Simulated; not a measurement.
## Bi2Pd (Urvantsevite): the effect of functional

The system is Bi2Pd (Urvantsevite).

```
Bi Pd
1.0
    -1.68100    1.68100    6.49150
     1.68100   -1.68100    6.49150
     1.68100    1.68100   -6.49150
Bi Pd
2 1
Direct
  0.63700 0.63700 0.00000
  0.36300 0.36300 0.00000
  0.00000 0.00000 0.00000
```

Alike in all runs:

* Program: an electronic-structure code
* Task: band structure
* Potentials or basis: all-electron LAPW, scalar-relativistic
* Cutoff: 211 eV
* Basis error allowed: 0.002 eV/atom
* k mesh: 11 × 11 × 11
* Occupations: fermi-dirac, width 0.05 eV
* Spin: no spin polarisation

One run gave: pressure -3.6 GPa; largest force 0.28 eV/Å. Which functional did it use?
A. PBEsol
B. LDA
C. r2SCAN

B.

| functional | pressure (GPa) | largest force (eV/Å) |
| --- | --- | --- |
| PBEsol | -1.3 | 0.12 |
| LDA | -3.6 | 0.28 |
| r2SCAN | 1.3 | 0.13 |

Not every run made on this cell is shown here.

Time and hardware: 3 timed runs behind this (inputs of 3 atoms) took 62 to 74 s of wall time each, on 2 threads of Arm Neoverse V1. The hosts were shared, so the times are rough. The program was a development build.
